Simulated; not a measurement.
# TbGa2 (P6/mmm): reference runs

How does TbGa2 come out in PBE? The cell is run as given and disturbed.

Everything below comes from runs of the program. Logs are shortened: lines on timing, memory, paths and dates and some standing lists are left out, and cuts for length are marked.

## 1. Starting point

Symmetry: P6/mmm, No. 191, hexagonal system. The conventional cell has a = 4.209 Å, b = 4.209 Å, c = 4.095 Å, α = 90.00°, β = 90.00°, γ = 120.00°. Around Tb (site symmetry 6/mmm) lie 12 Ga at 3.18 Å. Ga (site symmetry -6m2) has 3 Ga at 2.43 Å as nearest neighbours.

## 2. Single point, PBE, collinear spin, ferromagnetic start

Contents of input.yaml:

```yaml
crystal:
  lattice:
    - [4.209, 0.0, 0.0]
    - [-2.1045, 3.6451009245, 0.0]
    - [0.0, 0.0, 4.095]
  atoms:
    - { symbol: Tb, position: [0.0, 0.0, 0.0], spin: 6.0 }
    - { symbol: Ga, position: [0.6666666667, 0.3333333333, 0.5] }
    - { symbol: Ga, position: [0.3333333333, 0.6666666667, 0.5] }
hamiltonian:
  xc: pbe
  pseudopotentials: { kind: paw }
magnetization:
  spin_polarized: true
kpoints:
  mp_grid: { grid: [7, 7, 7] }
scf:
  occupations: { method: fermi_dirac, width: 0.05 }
output:
  forces: true
  stress: true
  eigenvalues: true
```

Potentials or basis: built-in PAW.

Launch:

```bash
$ dft run input.yaml --threads 2 --pin off --max-ram 5120MiB --backend cpu --events-out ev --progress --plain --runs-dir out
```

Standard output:

```text
Warning: where this run starts from atoms, the 4f shell of Tb (site 0, from 0) starts with a moment of 5.55 μB, by Hund's first rule and in the place of the 6.00 μB that the deck gives it, the electrons of either spin spread evenly over its orbitals. The first iterations hold it so, then one of them chooses the order of the orbitals in the run's own bands; that SCF has its whole band count from the start. To start from spheres of the given moment, with no order chosen, type scf.initial_density.shell_occupations: []
Warning: RAYON_NUM_THREADS=2 ignored (pool sized by the plan → 2); use --threads N
Engine: dft, x86_64-unknown-linux-gnu
Pseudopotentials: kind: paw
Pseudopotential: Tb, paw, valence charge 19, recommended cutoff 420 eV (normal), Tb.paw
Pseudopotential: Ga, paw, valence charge 13, recommended cutoff 420 eV (normal), Ga.paw
Functional definition: PBE
  parameter kappa = 0.804
  parameter beta = 0.06672455060314922
  exchange = pbe_x(kappa = kappa, mu = beta*pi^2/3)
  correlation = pbe_c(beta = beta)
Crystal: 3 atoms, lattice volume = 62.826 Å³
Basis set: ecut = 420 eV, 1207 PW (Γ), exchange–correlation on 60×60×60 points (8 copies of the dense FFT grid, shifted against one another)
Bands: 31, of which v1, the nominal top of the filled ones, is band 23 counted from 1 (22 counted from 0)
Symmetry: 24 space group operations
Space group: P6/mmm (ITA 191), of the structure as read, at distance tolerance 4.0e-5 Å
Magnetic group: BNS 191.233 (UNI 1463), of the structure as read, at distance tolerance 4.0e-5 Å
k-points: 32 of 343
Non-local potential: Tb, projectors of the file, l = 0: 3, l = 1: 2, l = 2: 2, l = 3: 3
Non-local potential: Ga, projectors of the file, l = 0: 2, l = 1: 2, l = 2: 3, l = 3: 1
PAW form: soft (Blöchl's): semilocal exchange-correlation on the pseudo side does not see the compensation charge
PAW one-centre angular grid: Tb, 590 points (default); XC on 64 Gauss nodes
PAW one-centre angular grid: Ga, 590 points (default); XC on 64 Gauss nodes
Initial density: superposition of atomic densities (chi_scale 0.1, normalization cell)
Initial wavefunctions: pseudopotential atomic-orbital guess
Functional: x = pbe(κ = 0.804, μ = 0.2195149727645171), c = pbe(β = 0.06672455060314922)
SCF iter   1: F=—  HF=-17513.541600 eV  |F-HF|=—  |Δ(HF+E_count)|=         —  Δρ=3.23e-2 (↑1.46e-2 ↓3.23e-2)  dr2=9.90e-1  dr2_m=1.29e-1  M=5.768 μB ∫|m|=5.793 μB  β_m=0.30  ethr=3.10e-3  ⟨swp⟩=6.0  Hψ=8458  notcnv=0  defer=1
preconditioner: auto → Kerker (q_TF=auto, 2.581 Å⁻¹)  [metal: Δε(μ)=0.067 eV  Ē_g=13.746 eV  σ=0.050 eV  W_gap=0.32  n_scr=20 (ndim 8)  ℏωp=30.7 eV  f_vac=0.000  D(μ)=0.71/eV (n_scr^D=0)]
spin=Collinear: Kerker preconditioning applied to the charge; magnetization (m = ρ↑ − ρ↓) channel mixes plain (no charge-response kernel on spin).
SCF iter   2: F=—  HF=-17512.817779 eV  |F-HF|=—  |Δ(HF+E_count)|=   7.24e-1  Δρ=2.48e-2 (↑1.15e-2 ↓2.48e-2)  dr2=5.56e-1  dr2_m=9.70e-2  M=5.798 μB ∫|m|=5.824 μB  β_m=0.65  ethr=2.20e-3  ⟨swp⟩=2.7  Hψ=3421  notcnv=0  defer=35
SCF iter   3: F=—  HF=-17512.407956 eV  |F-HF|=—  |Δ(HF+E_count)|=   4.10e-1  Δρ=1.44e-2 (↑5.73e-3 ↓1.44e-2)  dr2=2.71e-1  dr2_m=1.36e-2  M=5.937 μB ∫|m|=5.967 μB  β_m=0.58  ethr=1.24e-3  ⟨swp⟩=3.5  Hψ=4261  notcnv=0  defer=35
SCF iter   4: F=—  HF=-17511.532219 eV  |F-HF|=—  |Δ(HF+E_count)|=   8.76e-1  Δρ=2.62e-3 (↑2.12e-3 ↓2.62e-3)  dr2=1.48e-2  dr2_m=7.63e-4  M=5.988 μB ∫|m|=6.024 μB  β_m=0.74  ethr=6.03e-4  ⟨swp⟩=3.1  Hψ=4567  notcnv=0  defer=35
SCF iter   5: F=—  HF=-17511.507981 eV  |F-HF|=—  |Δ(HF+E_count)|=   2.42e-2  Δρ=1.57e-3 (↑1.26e-3 ↓1.57e-3)  dr2=5.30e-3  dr2_m=9.06e-5  M=6.005 μB ∫|m|=6.041 μB  β_m=0.66  ethr=3.29e-5  ⟨swp⟩=2.0  Hψ=4213  notcnv=0  defer=53
SCF iter   6: F=—  HF=-17511.501677 eV  |F-HF|=—  |Δ(HF+E_count)|=         —  Δρ=9.42e-3 (↑5.54e-4 ↓9.42e-3)  dr2=1.18e-2  dr2_m=1.25e-2  M=6.006 μB ∫|m|=6.046 μB  β_m=0.66  ethr=1.18e-5  ⟨swp⟩=2.0  Hψ=3918  notcnv=0  defer=58
Mixer restart at iter 6: flushing history
SCF iter   7: F=—  HF=-17511.590217 eV  |F-HF|=—  |Δ(HF+E_count)|=         —  Δρ=6.22e-3 (↑6.95e-4 ↓6.22e-3)  dr2=1.44e-2  dr2_m=6.46e-3  M=5.973 μB ∫|m|=6.009 μB  β_m=0.66  ethr=1.18e-5  ⟨swp⟩=2.2  Hψ=3975  notcnv=0  defer=60
Mixer restart at iter 7: flushing history
SCF iter   8: F=—  HF=-17511.608517 eV  |F-HF|=—  |Δ(HF+E_count)|=         —  Δρ=1.76e-3 (↑1.16e-3 ↓1.76e-3)  dr2=1.11e-3  dr2_m=4.80e-4  M=5.990 μB ∫|m|=6.029 μB  β_m=0.66  ethr=1.18e-5  ⟨swp⟩=2.4  Hψ=4191  notcnv=0  defer=61
[... 31 lines left out ...]
SCF iter  13: F=—  HF=-17511.620511 eV  |F-HF|=—  |Δ(HF+E_count)|=   1.95e-4  Δρ=1.53e-4 (↑1.17e-4 ↓1.53e-4)  dr2=2.17e-5  dr2_m=1.49e-6  M=5.999 μB ∫|m|=6.042 μB  β_m=0.73  ethr=2.23e-8  ⟨swp⟩=3.1  Hψ=6109  notcnv=0  defer=84
SCF iter  14: F=—  HF=-17511.620486 eV  |F-HF|=—  |Δ(HF+E_count)|=   2.42e-5  Δρ=7.72e-5 (↑2.40e-5 ↓7.72e-5)  dr2=2.45e-6  dr2_m=9.73e-7  M=5.999 μB ∫|m|=6.042 μB  β_m=0.86  ethr=2.23e-8  ⟨swp⟩=2.9  Hψ=4834  notcnv=0  defer=84
SCF iter  15: F=—  HF=-17512.028583 eV  |F-HF|=—  |Δ(HF+E_count)|=         —  Δρ=1.53e-2 (↑1.37e-4 ↓1.53e-2)  dr2=2.22e-2  dr2_m=3.38e-2  M=5.984 μB ∫|m|=6.034 μB  β_m=1.00  ethr=5.45e-9  ⟨swp⟩=2.0  Hψ=4725  notcnv=0  defer=84
Mixer restart at iter 15: flushing history
SCF iter  16: F=—  HF=-17511.587119 eV  |F-HF|=—  |Δ(HF+E_count)|=   4.41e-1  Δρ=1.66e-3 (↑7.26e-4 ↓1.66e-3)  dr2=1.39e-3  dr2_m=2.06e-4  M=5.974 μB ∫|m|=6.026 μB  β_m=0.86  ethr=1.11e-4  ⟨swp⟩=2.9  Hψ=5522  notcnv=0  defer=85
SCF iter  17: F=—  HF=-17511.588144 eV  |F-HF|=—  |Δ(HF+E_count)|=   1.02e-3  Δρ=9.39e-4 (↑9.38e-4 ↓9.39e-4)  dr2=1.57e-3  dr2_m=2.46e-5  M=5.977 μB ∫|m|=6.030 μB  β_m=0.86  ethr=3.08e-6  ⟨swp⟩=3.0  Hψ=6211  notcnv=0  defer=85
SCF iter  18: F=—  HF=-17511.587071 eV  |F-HF|=—  |Δ(HF+E_count)|=   1.07e-3  Δρ=3.74e-4 (↑1.65e-4 ↓3.74e-4)  dr2=8.26e-5  dr2_m=1.17e-5  M=5.975 μB ∫|m|=6.028 μB  β_m=0.93  ethr=3.08e-6  ⟨swp⟩=2.3  Hψ=5473  notcnv=0  defer=86
SCF iter  19: F=—  HF=-17511.587150 eV  |F-HF|=—  |Δ(HF+E_count)|=         —  Δρ=1.18e-4 (↑2.66e-5 ↓1.18e-4)  dr2=5.33e-6  dr2_m=1.75e-6  M=5.975 μB ∫|m|=6.028 μB  ethr=1.83e-7  ⟨swp⟩=2.0  Hψ=4947  notcnv=0  defer=86
Mixer restart at iter 19: flushing history
SCF iter  20: F=—  HF=-17511.620487 eV  |F-HF|=—  |Δ(HF+E_count)|=         —  Δρ=5.39e-5 (↑5.66e-6 ↓5.39e-5)  dr2=7.42e-7  dr2_m=3.99e-7  M=5.999 μB ∫|m|=6.042 μB  β_m=0.93  ethr=5.45e-9  ⟨swp⟩=5.2  Hψ=8430  notcnv=0  defer=79
SCF iter  21: F=—  HF=-17511.620490 eV  |F-HF|=—  |Δ(HF+E_count)|=   3.38e-6  Δρ=3.05e-5 (↑7.31e-6 ↓3.05e-5)  dr2=1.72e-7  dr2_m=1.57e-7  M=5.999 μB ∫|m|=6.042 μB  β_m=0.97  ethr=1.65e-9  ⟨swp⟩=2.0  Hψ=5421  notcnv=0  defer=78
SCF iter  22: F=—  HF=-17511.620492 eV  |F-HF|=—  |Δ(HF+E_count)|=   1.96e-6  Δρ=2.88e-5 (↑1.87e-5 ↓2.88e-5)  dr2=1.12e-6  dr2_m=2.82e-8  M=6.000 μB ∫|m|=6.042 μB  β_m=0.77  ethr=3.83e-10  ⟨swp⟩=2.8  Hψ=5188  notcnv=0  defer=78
SCF iter  23: F=—  HF=-17511.620492 eV  |F-HF|=—  |Δ(HF+E_count)|=   3.45e-7  Δρ=8.78e-6 (↑3.63e-6 ↓8.78e-6)  dr2=1.74e-8  dr2_m=1.43e-8  M=6.000 μB ∫|m|=6.042 μB  β_m=0.89  ethr=3.83e-10  ⟨swp⟩=2.9  Hψ=5193  notcnv=0  defer=78
SCF iter  24: F=—  HF=-17511.620492 eV  |F-HF|=—  |Δ(HF+E_count)|=   1.75e-7  Δρ=2.24e-6 (↑1.13e-6 ↓2.24e-6)  dr2=2.12e-9  dr2_m=5.06e-10  M=6.000 μB ∫|m|=6.042 μB  β_m=0.92  ethr=3.87e-11  ⟨swp⟩=2.5  Hψ=5114  notcnv=0  defer=78
SCF iter  25: F=-17511.620492 eV  HF=-17511.620492 eV  |F-HF|=4.55e-8  |Δ(HF+E_count)|=   1.12e-8  Δρ=7.21e-6 (↑1.34e-6 ↓7.21e-6)  dr2=3.46e-8  dr2_m=7.18e-9  M=6.000 μB ∫|m|=6.042 μB  ethr=4.71e-12  ⟨swp⟩=6.1  Hψ=11219  notcnv=0
SCF 2 converged in 25 iterations: F = -17511.620492 eV  dr2 = 3.46e-8
SCF converged after 25 iterations
Magnetization: 5.9996 μB (25.4998 up, 19.5002 down)
Absolute magnetization: 6.0396 μB (∫|ρ↑−ρ↓|, with the PAW one-centre terms)
Spin contamination: 0.0470 ħ² per cell (⟨S²⟩ above its minimum at these occupations)
Per-site moments (μB) at R_I (Å): [(5.902878609991405, 1.3107821650640126), (-0.0059510254305783754, 1.0024027542414464), (-0.005951025430578454, 1.0024027542414464)]
Free energy (F): -17511.620492 eV
Harris-Foulkes:  -17511.620492 eV  (|F-HF|=4.55e-8)
Internal energy: -17511.581959 eV  (E = F + TS)
E sigma→0 (E₀):  -17511.601225 eV
Entropy (-TS):   -0.038533 eV (-12.844 meV/atom)
Fermi energy:    12.014003 eV
--- Per-component energies (eV) ---
  E_band       = -30.196639
  E_kinetic    = 585.926404
  E_local      = -6263.160401  (includes V_loc(G=0)·N_el)
  E_nonlocal   = 1508.135860
  E_hartree    = 2779.023619
  E_xc         = -329.868846
  E_vxc        = -324.212025  (∫ρ·V_xc dr)
  E_paw        = -10687.622354  (= ΣΔE_a)
  E_vpaw       = -1094.927059  (= ΣTr[D̂ρ^β])
  E_aug_tail   = -0.000222  (compensation charges beyond the density's cutoff)
  E_ewald      = -5104.016019
  E_smearing   = -0.038533  (= −TS)
  E_closure    = 0.000000  (closes the sum)
  Σ components = -17511.620492   (vs F -17511.620492, Δ=0.00e0)
--- Forces (eV/Å), atoms counted from 1 ---
  atom   1  Tb     0.00000000    -0.00000000     0.00000000
  atom   2  Ga     0.00000000     0.00000000     0.00170492
  atom   3  Ga    -0.00000000    -0.00000000    -0.00170492
  max |Σ_I F_I| component: 1.85e-17 eV/Å
--- Stress (GPa, compression-positive) ---
        2.452651       0.000000       0.000000
        0.000000       2.452651       0.000000
        0.000000      -0.000000       1.238360
  P = ⅓ Tr σ = 2.0479 GPa (20.479 kbar)
--- Band table (eV; the first three rows and the last of 88) ---
  k-point 0 ↑: bands = ["-34.0443", "-10.6726", "-10.6037", "-10.6037", "-2.7127", "-2.6307", "-2.6307", "-2.5855", "-2.5855", "-2.4412", "-2.4412", "-2.3199", "-2.3199", "-2.2685", "2.2117", "7.7405", "7.7405", "7.7893", "7.7893", "7.8205", "7.8208", "8.6556", "11.1102", "11.1102", "11.7905", "12.2267", "13.2720", "15.1622", "15.1622", "16.0731", "16.0731"]
  k-point 1 ↑: bands = ["-34.0437", "-10.6979", "-10.6016", "-10.6016", "-2.7087", "-2.6305", "-2.6305", "-2.5878", "-2.5878", "-2.4439", "-2.4439", "-2.3180", "-2.3180", "-2.2652", "2.3916", "7.7347", "7.7347", "7.7919", "7.7919", "7.8186", "7.8209", "8.6484", "10.4410", "11.2979", "11.2979", "13.1778", "13.4047", "14.1827", "14.1827", "16.6415", "16.6415"]
  k-point 2 ↑: bands = ["-34.0422", "-10.7540", "-10.5968", "-10.5968", "-2.6998", "-2.6301", "-2.6301", "-2.5928", "-2.5928", "-2.4498", "-2.4498", "-2.3140", "-2.3140", "-2.2578", "2.8605", "7.7201", "7.7201", "7.8011", "7.8011", "7.8133", "7.8210", "8.5749", "8.9277", "11.8416", "11.8416", "13.2625", "13.2625", "13.7771", "14.3268", "15.3474", "15.3474"]
  k-point 43 ↓: bands = ["-31.4396", "-8.9134", "-8.8223", "-8.7859", "-2.9017", "-2.7161", "-2.6781", "-2.6441", "-2.4816", "-2.4246", "-2.2979", "-2.2857", "-2.2743", "-2.1077", "5.1082", "6.2373", "9.5914", "10.7838", "11.2295", "11.8421", "12.1806", "12.2448", "12.2511", "12.6597", "12.7038", "12.7141", "15.7375", "16.0536", "16.9008", "17.3705", "17.5974"]
```

Run time: 24 s. Hardware: 2 threads of AMD EPYC 7B13 (Zen 3), shared host; peak memory 0.52 GiB.

What came out:

| Quantity | Value |
| --- | --- |
| Free energy | -17511.6205 eV |
| Pressure | 2.0 GPa |
| Band gap on the k mesh | none (metal or under the smearing width) |
| Net moment | 6.00 μB per cell |
| Absolute moment | 6.04 μB per cell |
| Site moments | Tb +5.90; Ga -0.01 μB |

Levels at points of the mesh, in eV from the Fermi level:
Spin up:
| k point | band 21 | band 22 | band 23 | band 24 | band 25 | band 26 | band 27 | band 28 | band 29 | band 30 |
| --- | --- | --- | --- | --- | --- | --- | --- | --- | --- | --- |
| (0.00, 0.00, 0.00) | -4.19 | -3.36 | -0.90 | -0.90 | -0.22 | 0.21 | 1.26 | 3.15 | 3.15 | 4.06 |
Spin down:
| k point | band 15 | band 16 | band 17 | band 18 | band 19 | band 20 | band 21 | band 22 | band 23 | band 24 |
| --- | --- | --- | --- | --- | --- | --- | --- | --- | --- | --- |
| (0.00, 0.00, 0.00) | -9.73 | -0.72 | -0.72 | -0.53 | -0.26 | 0.16 | 0.21 | 0.21 | 0.59 | 0.59 |

Caveat: the magnetic or orbital state may not be the lowest; spin-orbit coupling is left out, which moves the levels of the heavy elements; without U or exact exchange the f levels are misplaced, which can close gaps and shift moments and volumes. The state reached can hang on the start; a lower one may exist.

[end of part 1 of 2]
